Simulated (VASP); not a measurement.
Values are calculated unless marked as measured or tabulated.
# Does it matter? LREAL in electron localisation function

In 9 series on 9 materials only this choice changed; each option is compared with the first row's run of the same material. Wanted: ELF midway between neighbours within 0.01; largest ELF farther than 0.7 Å from a nucleus within 0.02.

| LREAL | Runs | Within half of the tolerance | Further off | No result |
|---|---|---|---|---|
| no | 9 | 9 | 0 | 0 |
| Auto | 9 | 9 | 0 | 0 |

All of them give the same answer within the tolerance, so only the time decides.

Materials: AlFe, AlP, As, Mg, MgTe, PbSe, Rb, Si, Y.

Run times: 9 timed runs behind this took 54 s to 12 min of wall time each (median 3.3 min), on 2 MPI ranks of various AMD EPYC and Intel Xeon processors. The hosts were shared, so the times are rough.
